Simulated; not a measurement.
Computed with DFT PBE, scalar-relativistic, plane waves, PAW, and for the lanthanide a 4f-in-core norm-conserving potential. Cutoff 660 eV, Γ-centred meshes of about 0.25 Å⁻¹ or finer for metals and 0.3 Å⁻¹ for insulators (2π included), Gaussian smearing. No spin polarisation. Cell and atoms relax within the symmetry of the start, first on a coarse mesh.

One candidate of a structure search for Pr2TeO2 was built on the sites of a database cell of Dy2NiAs2 (P6_3mc), with a guessed size:

```yaml
crystal:
  lattice:
    - [4.14279, 0.00000, 0.00000]
    - [-2.07139, 3.58776, 0.00000]
    - [0.00000, 0.00000, 14.40886]
  atoms:
    - { symbol: Pr, position: [0.33333, 0.66667, 0.11883] }
    - { symbol: Pr, position: [0.66667, 0.33333, 0.61883] }
    - { symbol: Pr, position: [0.33333, 0.66667, 0.85301] }
    - { symbol: Pr, position: [0.66667, 0.33333, 0.35301] }
    - { symbol: Te, position: [0.00000, 0.00000, 0.49560] }
    - { symbol: Te, position: [0.00000, 0.00000, 0.99560] }
    - { symbol: O, position: [0.33333, 0.66667, 0.48256] }
    - { symbol: O, position: [0.66667, 0.33333, 0.98256] }
    - { symbol: O, position: [0.00000, 0.00000, 0.23433] }
    - { symbol: O, position: [0.00000, 0.00000, 0.73433] }
```

Question: What does it relax into?

Answer: It goes from P6_3mc at 21.4 Å³/atom to P6_3mc at 21.6 Å³/atom. Conventional cell: a = 3.984 Å, c = 15.744 Å. Pr on its first site has 4 O at 2.42–2.55 Å and 3 Te at 3.32 Å; Pr on its second site has 3 O at 2.37 Å, 3 Te at 3.29 Å and 3 O at 3.30 Å; around Te lie 1 O at 3.15 Å, 6 Pr at 3.29–3.32 Å, 3 O at 3.72 Å and 6 Te at 3.98 Å; around O on its first site lie 3 Pr at 2.37 Å, 1 Pr at 2.55 Å, 3 O at 2.92 Å and 3 Te at 3.72 Å; 1 more site not described.

```cif
data_structure
_symmetry_space_group_name_H-M 'P6_3mc'
_symmetry_Int_Tables_number 186
_cell_length_a 3.9838
_cell_length_b 3.9838
_cell_length_c 15.7445
_cell_angle_alpha 90.000
_cell_angle_beta 90.000
_cell_angle_gamma 120.000
_cell_volume 216.40
loop_
_atom_site_label
_atom_site_type_symbol
_atom_site_symmetry_multiplicity
_atom_site_Wyckoff_symbol
_atom_site_fract_x
_atom_site_fract_y
_atom_site_fract_z
_atom_site_occupancy
Pr1 Pr 2 b 0.33333 0.66667 0.18573 1
Pr2 Pr 2 b 0.33333 0.66667 0.88409 1
Te1 Te 2 a 0.00000 0.00000 0.53340 1
O1 O 2 b 0.33333 0.66667 0.34750 1
O2 O 2 a 0.00000 0.00000 0.23361 1
```

Question: Compare it with the best structure found for Pr2TeO2 at this level.

Answer: It lies 0.32 eV/atom above the lowest cell, into which a cell as deposited in COD also relaxes. Space group I4/mmm (No. 139), tetragonal, a = 4.105 Å, c = 13.111 Å. Around Pr lie 4 O at 2.37 Å, 4 Te at 3.58 Å, 4 Pr at 3.75 Å, 5 Pr at 4.10–4.18 Å and 1 Te at 4.46 Å; Te is surrounded by 8 Pr at 3.58 Å, 8 O at 3.87 Å and 4 Te at 4.10 Å; O has 4 Pr at 2.37 Å, 4 O at 2.90 Å and 4 Te at 3.87 Å. Counting O or Te atoms around Pr (for each partner element, those within 1.25 times its shortest distance or 1.15 times the sum of covalent radii, where it is the nearest in units of that sum or under 1.3; a plus sign parts groups by distance over the sum of covalent radii; a slash parts the counts of unlike sites), the guess's end has Pr 6/7 and the lowest cell has Pr 4+4+1. The lowest cell has 22.1 Å³/atom and a gap of 1.66 eV on its mesh, against a gap of 0.57 eV for the guess's end.

These runs have no spin–orbit coupling, which can matter for Te. Kohn–Sham gaps at this level usually fall short of measured ones. The missing spin–orbit coupling can work the other way here. The guess's end is held by its symmetry and can be a saddle point. Forms with larger cells weren't tried and may lie lower. Some structure types and database cells were kept out of the candidates from the start, so a known form may be missing.

The lanthanide is trivalent by construction, without f bands, f moments or other valences.

Run times: 5 of the runs behind this (PBE cell relaxation; inputs of 5 to 10 atoms) took 69 s to 4.2 min of wall time each (median 2.3 min), on one thread of Intel Xeon Platinum 8375C (Ice Lake). Launch command: `dft run input.yaml --threads 1 --pin off --max-ram 2816MiB --backend cpu --events-out ev --progress --plain --runs-dir out`. The hosts were shared, so the times are rough. The program was a development build.
